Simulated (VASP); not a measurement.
# BaMn2As2 under changes of volume

One of the cells (24.812 Å³/atom); the others are scaled copies at fixed shape and fractional positions:

```
Ba As Mn
1.0
    -2.14596    2.14596    6.73479
     2.14596   -2.14596    6.73479
     2.14596    2.14596   -6.73479
Ba As Mn
1 2 2
Direct
  0.00000 0.00000 0.00000
  0.36192 0.36192 0.00000
  0.63808 0.63808 0.00000
  0.25000 0.75000 0.50000
  0.75000 0.25000 0.50000
```

The cell is a database's computed one.

| Quantity | Value |
| --- | --- |
| Program | VASP 6.6.1 |
| Functional | PBEsol |
| Potentials or basis | VASP PAW PBE potentials, release 64 (Ba_sv, As, Mn_pv) |
| Cutoff | 520 eV |
| k mesh | 9 × 9 × 9 |
| Occupations | fermi-dirac, width 0.05 eV |
| Spin | collinear spin, ferromagnetic start |
| Starting moments | [0.0, 0.0, 0.0, 4.0, 4.0] μB |

```tsv
volume (Å³/atom)	energy over the lowest point (meV/atom)	pressure (GPa)	moment (μB per cell)	largest force (eV/Å)
22.866	0.00	-5.1	7.05	0.807
23.352	16.13	-5.6	7.32	0.797
23.839	33.85	-6.1	7.56	0.791
24.812	?	?	?	?
25.298	95.00	-7.2	8.16	0.775
25.785	117.35	-7.6	8.33	0.776
```

Q: What does the run at 24.812 Å³/atom give?

A: Energy over the lowest point 73.53 meV/atom; pressure -6.9 GPa; moment 7.97 μB per cell; largest force 0.780 eV/Å.

Worked out: A Birch-Murnaghan fit of order 3 (a polynomial in V^(-2/3)) to the other rows has no minimum within the range. It gives 73.53 meV/atom at 24.812 Å³/atom, against the run's 73.53, and -dE/dV = -6.9 GPa, against -6.9. A parabola through the other rows of the moment, of slope 0.394 μB per Å³/atom there, gives 7.98 μB, against the run's 7.97.

Energies are extrapolated to zero smearing.

Caveats: the PAW data sets were made with another functional, which shifts forces and pressure a little; only a ferromagnetic start was run, and an antiferromagnetic order may lie lower in energy.

Timing: 6 timed runs behind this (PBEsol equation of state; inputs of 5 atoms) took 13 to 23 min of wall time each (median 14 min), on 2 MPI ranks of Intel Xeon Platinum 8488C (Sapphire Rapids). Launch command: `mpirun -np 2 vasp_std > vasp.out`. The hosts were shared, so the times are rough.
